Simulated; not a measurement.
Crystal: ZrS2.

```xyz
3
Lattice="3.6914 0.0000 0.0000 -1.8457 3.1968 0.0000 0.0000 0.0000 6.0411" Properties=species:S:1:pos:R:3 pbc="T T T"
Zr    0.0000    0.0000    0.0000
S     0.0000    2.1312    1.4372
S     1.8457    1.0656    4.6038
```

The cell is a database's computed one.

- Program: an electronic-structure code
- Task: relaxation of cell and atoms
- Functional: RPBE
- Potentials or basis: built-in PAW
- Cutoff: 420 eV (not typed: the program's choice for these potentials)
- k mesh: 8 × 8 × 5
- Occupations: fermi-dirac, width 0.05 eV
- Spin: no spin polarisation

At the start: volume 23.76 Å³/atom.

Question: How do energy, volume and symmetry change on relaxing?

Answer: It ends after 13 steps and the volume is 30.55 Å³/atom (+28.6 %); space group P-3m1 (No. 164, to 0.05 Å).

The path:
| step | energy change (eV) | largest force (eV/Å) | volume (Å³) |
| --- | --- | --- | --- |
| 1 | 0.0000 | 0.1256 | 71.29 |
| 2 | -0.0463 | 0.0108 | 77.51 |
| 3 | -0.0726 | 0.0491 | 79.97 |
| 4 | -0.0839 | 0.0769 | 83.06 |
| 5 | -0.0866 | 0.0359 | 86.25 |
| 6 | -0.0868 | 0.0005 | 85.89 |
| 7 | -0.0932 | 0.0022 | 85.89 |
| 8 | -0.0947 | 0.0038 | 87.42 |
| 9 | -0.0959 | 0.0215 | 90.16 |
| 10 | -0.0959 | 0.0000 | 90.54 |
| 11 | -0.0959 | 0.0009 | 91.47 |
| 12 | -0.0959 | 0.0003 | 91.66 |
| 13 | -0.0966 | 0.0001 | 91.66 |

Final structure:
```yaml
crystal:
  lattice:
    - [3.72094, 0.00000, 0.00000]
    - [-1.86047, 3.22243, 0.00000]
    - [0.00000, 0.00000, 7.64447]
  atoms:
    - { symbol: Zr, position: [0.00000, 0.00000, 0.00000] }
    - { symbol: S, position: [0.33333, 0.66667, 0.18942] }
    - { symbol: S, position: [0.66667, 0.33333, 0.81058] }
```

Caveat: the volume moved by over 15 %; the plane-wave basis is chosen anew once the cell has moved, so the energies of steps on either side of that aren't comparable; this functional lacks dispersion, which binds the layers, so the pressure and a relaxed spacing across them are unreliable, and here the layers came unbound; the PAW data sets come from PBE, with cores solved anew for the run's functional, which leaves a small shift of forces and pressure.

Run time: the RPBE cell relaxation behind this (3 atoms in its input) needed 73 s of wall time on 2 threads of Intel Xeon at 2.5 GHz (Skylake/Cascade Lake), with a peak memory of 0.43 GiB. Command: `dft run input.yaml --threads 2 --pin off --max-ram 5632MiB --backend cpu --events-out ev --progress --plain --runs-dir out`. The host was shared with other jobs. The program was a development build.
